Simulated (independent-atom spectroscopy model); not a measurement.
Simulated for a thin foil from relativistic binary-encounter-Bethe cross sections with tabulated yields, Coster-Kronig feeding and branching; no absorption or detector response. Only a fixed set of main lines is modelled (Kα, Kβ; from Sc Lℓ, Lη, Lα, Lβ1-4,6,15, Lγ1-3; from Gd Mα and Mβ, which are rough), and Siegbahn partners within 80 eV are merged at their weighted mean. Lines under 0.5 % are left out. Conditions: 200 keV beam, spectrum up to 40 keV.

**Question.** Which composition gives this spectrum?

| energy (keV) | relative intensity |
| --- | --- |
| 2.010 | 100.0 |
| 2.136 | 4.4 |
| 2.767 | 1.1 |
| 3.133 | 28.5 |
| 3.317 | 11.0 |
| 3.389 | 2.8 |
| 3.528 | 2.9 |
| 3.718 | 1.1 |
| 3.951 | 0.52 |
| 22.984 | 3.2 |
| 23.174 | 5.9 |
| 26.083 | 1.6 |

In this model the signal per atom, relative to the largest, is 0.876 for the peak at 2.010, 1.00 for the peak at 3.133.

A. CdP₂
B. Cd₃P₂
C. CdP₄
D. Cd₂P₃

**Answer.** C. Assignments: 2.010 P Kα1,2, 2.136 P Kβ1,3, 2.767 Cd Lℓ, 3.133 Cd Lα1,2, 3.317 Cd Lβ1, 3.389 Cd Lβ3,4, 3.528 Cd Lβ2,15, 3.718 Cd Lγ1, 3.951 Cd Lγ2,3, 22.984 Cd Kα2, 23.174 Cd Kα1, 26.083 Cd Kβ1,3. Intensity over signal per atom gives P 100.0/0.876 ≈ 110, Cd 28.5/1.00 ≈ 29, in the ratio 4 : 1.
